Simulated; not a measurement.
Runs of the program on YC2. The structure is tetragonal, space group I4/mmm (No. 139). Conventional cell: a = 3.677 Å, b = 3.677 Å, c = 6.188 Å, α = 90.00°, β = 90.00°, γ = 90.00°. Y (site symmetry 4/mmm) is surrounded by 10 C at 2.44 to 2.68 Å. C (site symmetry 4mm) is surrounded by 1 C at 1.30 Å.

| task | level | U | cell | cutoff (eV) | hubbard projectors | double counting | target pressure (GPa) | gap on the mesh (eV) | pressure (GPa) | largest force (eV/Å) |
| --- | --- | --- | --- | --- | --- | --- | --- | --- | --- | --- |
| single point | r2SCAN+U | Y d U = 4 eV | as given | 500 | ortho-atomic (the default) | fll (the default) | - | none | (b) | 0.14 |
| single point | r2SCAN+U | Y d U = 2 eV | as given | 500 | ortho-atomic (the default) | fll (the default) | - | none | 1.6 | 0.20 |
| relaxation of cell and atoms | PBE | - | relaxed to 10 GPa | 420 | - | - | 10 | none | 10.0 | - |
| single point | r2SCAN+U | Y d U = 8 eV | as given | 500 | ortho-atomic (the default) | fll (the default) | - | none | 9.1 | (a) |
| single point | r2SCAN | - | as given | 500 | - | - | - | none | -0.6 | 0.35 |
| single point | r2SCAN+U | Y d U = 5 eV | as given | 500 | ortho-atomic (the default) | fll (the default) | - | none | 5.1 | 0.12 |
| relaxation of cell and atoms | PBE | - | relaxed to 30 GPa | 420 | - | - | 30 | none | 30.0 | - |
| single point | r2SCAN+U | Y d U = 3 eV | as given | 500 | ortho-atomic (the default) | fll (the default) | - | none | 2.7 | 0.16 |
| relaxation of cell and atoms | PBE | - | relaxed to 5 GPa | 420 | - | - | 5 | none | 5.0 | - |
| single point | r2SCAN+U | Y d U = 6 eV | as given | 500 | ortho-atomic (the default) | fll (the default) | - | none | 6.4 | 0.09 |
| relaxation of cell and atoms | PBE | - | relaxed to 20 GPa | 420 | - | - | 20 | none | 20.0 | - |

Alike in all rows: potentials or basis built-in PAW; no spin polarisation; k mesh 10 × 10 × 10; smearing fermi-dirac 0.05 eV.

Fill in the values left out.

(a) 0.02; (b) 3.9.

Caveats: the PAW data sets come from PBE, with cores solved anew for the run's functional, which leaves a small shift of forces and pressure (some runs); U without spin polarisation on a metal has little footing (some runs); the U is typed as a test and isn't derived for this compound (some runs); the plane-wave basis is chosen anew once the cell has moved, so the energies of steps on either side of that aren't comparable (some runs).

A k mesh can miss the band edges, and the runs leave out spin-orbit coupling on Y.

A gap of «none» marks a metal or a gap under the smearing width.

Wall time of the runs with 3 atoms in the input: r2SCAN single point, 4.1 s; r2SCAN+U single point (6 runs), 5.6 to 6.5 s each; PBE cell relaxation (4 runs), 14 to 16 s each. They ran on 2 threads of Arm Neoverse V1. Launch command: `dft run input.yaml --threads 2 --pin off --max-ram 5632MiB --backend cpu --events-out ev --progress --plain --runs-dir out`. This isn't a like-for-like benchmark. The hosts were shared, so the times are rough. The program was a development build.
